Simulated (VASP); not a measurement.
## RuPbO3: band structure with AM05

The system is RuPbO3.

```
Pb Ru O
1.0
     4.00014    0.00000    0.00000
     0.00000    4.00014    0.00000
     0.00000    0.00000    4.00014
Pb Ru O
1 1 3
Direct
  0.50000 0.50000 0.50000
  0.00000 0.00000 0.00000
  0.50000 0.00000 0.00000
  0.00000 0.50000 0.00000
  0.00000 0.00000 0.50000
```

The cell comes from a database or a generator and needn't be the stable form of this composition.

```
Program                : VASP 6.6.1
Task                   : band structure
Functional             : AM05
Potentials or basis    : VASP PAW PBE potentials, release 64 (Pb_d, Ru_pv, O)
Cutoff                 : 520 eV
k mesh                 : 5 × 5 × 5
Occupations            : fermi-dirac, width 0.05 eV
Spin                   : no spin polarisation
Further INCAR settings : ALGO = Normal; EDIFF = 1e-06; NBANDS = 31
```

The band gap along the path is none (metal or under the smearing width).

Levels at the corners of the path, in eV from the Fermi level:
| point | band 20 | band 21 | band 22 | band 23 | band 24 | band 25 |
| --- | --- | --- | --- | --- | --- | --- |
| Γ | -2.84 | -2.84 | -2.37 | -2.37 | -2.37 | -0.02 |
| X | -2.70 | -2.36 | -1.67 | -0.01 | 0.08 | 0.08 |
| X | -2.70 | -2.36 | -1.67 | -0.01 | 0.08 | 0.08 |
| M | -3.81 | -1.88 | 0.15 | 0.15 | 0.91 | 1.33 |
| M | -3.81 | -1.88 | 0.15 | 0.15 | 0.91 | 1.33 |
| Γ | -2.84 | -2.84 | -2.37 | -2.37 | -2.37 | -0.02 |
| Γ | -2.84 | -2.84 | -2.37 | -2.37 | -2.37 | -0.02 |
| R | -1.92 | -1.92 | 0.28 | 0.28 | 0.28 | 4.95 |
| R | -1.92 | -1.92 | 0.28 | 0.28 | 0.28 | 4.95 |
| X | -2.70 | -2.36 | -1.67 | -0.01 | 0.08 | 0.08 |
| M | -3.81 | -1.88 | 0.15 | 0.15 | 0.91 | 1.33 |
| R | -1.92 | -1.92 | 0.28 | 0.28 | 0.28 | 4.95 |

Run time: 110 s on 1 thread of Intel(R) Xeon(R) Platinum 8375C CPU @ 2.90GHz (Ice Lake) (shared host), peak memory 0.27 GiB.

Caveat: the log is that of the step along the path at fixed density, whose energy, stress, charges and moments have no meaning; spin-orbit coupling is left out, which moves the levels of the heavy elements.
